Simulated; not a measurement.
**AlNi3: a faulty run and its cure**

The input below was meant for crystalline AlNi3, with PBE, plane waves and PAW.

```yaml
crystal:
  lattice:
    - [0.0, 2.8018887551, 2.8018887551]
    - [2.8018887551, 0.0, 2.8018887551]
    - [2.8018887551, 2.8018887551, 0.0]
  atoms:
    - { symbol: Al, position: [0.5, 0.5, 0.5] }
    - { symbol: Ni, position: [0.25, 0.25, 0.25] }
    - { symbol: Ni, position: [0.0, 0.0, 0.0] }
    - { symbol: Ni, position: [0.75, 0.75, 0.75] }
basis:
  ecutwfc: 130
kpoints:
  mp_grid: { grid: [14, 14, 14] }
hamiltonian:
  xc: pbe
scf:
  occupations: { method: gaussian, width: 0.1 }
  max_iter: 97
output:
  forces: true
  stress: true
  eigenvalues: true
```

Command:

```bash
dft run input.yaml --threads 1 --pin off --max-ram 2560MiB --backend cpu --events-out ev --progress --plain --runs-dir out
```

From the log (HF is the Harris–Foulkes energy, dr2 the density residual in eV):

```text
Warning: basis.ecutwfc = 130 eV is below the records' recommended 420 eV, and the density's cutoff is lower with it unless basis.ecutrho_ratio is high enough to keep the records' density cutoff: compare with a run at a higher cutoff
Pseudopotential: Al, paw, valence charge 3, recommended cutoff 420 eV (normal)
Pseudopotential: Ni, paw, valence charge 18, recommended cutoff 420 eV (normal)
Crystal: 4 atoms, lattice volume = 43.993 Å³
Basis set: ecut = 130 eV, 169 PW (Γ), exchange–correlation on 30×30×30 points (8 copies of the dense FFT grid, shifted against one another)
Bands: 35, of which v1, the nominal top of the filled ones, is band 29 counted from 1 (28 counted from 0)
Symmetry: 48 space group operations
Space group: Fm-3m (ITA 225), of the structure as read, at distance tolerance 3.5e-5 Å
k-points: 104 of 2744
Initial density: superposition of atomic densities, corrected by the library's trained network
SCF iter   1: HF=-17717.812063 eV  Δρ=1.62e0  dr2=6.28e2
SCF iter   2: HF=-17643.471194 eV  Δρ=1.15e0  dr2=2.88e2
SCF iter   3: HF=-17494.148922 eV  Δρ=4.08e-1  dr2=4.70e1
SCF iter   4: HF=-17480.652237 eV  Δρ=6.32e-2  dr2=8.62e-1
   ...
SCF iter  16: HF=-17480.383299 eV  Δρ=4.61e-4  dr2=5.81e-5
SCF iter  17: HF=-17480.383292 eV  Δρ=2.17e-4  dr2=1.31e-5
SCF iter  18: F=-17480.383290 eV  HF=-17480.383290 eV  Δρ=1.03e-5  dr2=3.19e-8
SCF 1 converged in 18 iterations: F = -17480.383290 eV  dr2 = 3.19e-8
SCF converged after 18 iterations
Free energy (F): -17480.383290 eV
E sigma→0 (E₀):  -17480.376916 eV
Entropy (-TS):   -0.012749 eV (-3.187 meV/atom)
Fermi energy:    17.301193 eV
--- Forces (eV/Å), atoms counted from 1 ---
  atom   1  Al    -0.00000000     0.00000000     0.00000000
  atom   2  Ni    -0.00000000     0.00000000     0.00000000
  atom   3  Ni    -0.00000000     0.00000000    -0.00000000
  atom   4  Ni     0.00000000    -0.00000000     0.00000000
--- Stress (GPa, compression-positive) ---
     -317.094739       0.000000       0.000000
       -0.000000    -317.094739       0.000000
        0.000000       0.000000    -317.094739
  P = ⅓ Tr σ = -317.0947 GPa (-3170.947 kbar)
```

Question: Which fault does the input hold?
A. A cutoff far under the potentials' need
B. A Hubbard U on a shell that the atom lacks
C. One k-point for a metal
D. An atom left out of the cell, with fixed occupations
E. No spin polarisation on a magnet

Answer: A. The plane waves can't represent the pseudo-wavefunctions. The cure is the recommended cutoff.

Mended input, as a difference (which also takes the iteration limit of the reference run):

```diff
 basis:
-  ecutwfc: 130
+  ecutwfc: 420
 scf:
-  max_iter: 97
```

Result of the mended run: a pressure of 7.11 GPa, no gap. The faulty run's energy lay 144 eV per atom higher.

The mended run took 9.9 s on 1 thread of Intel(R) Xeon(R) Processor @ 2.70GHz, on a shared host, peak memory 0.43 GiB.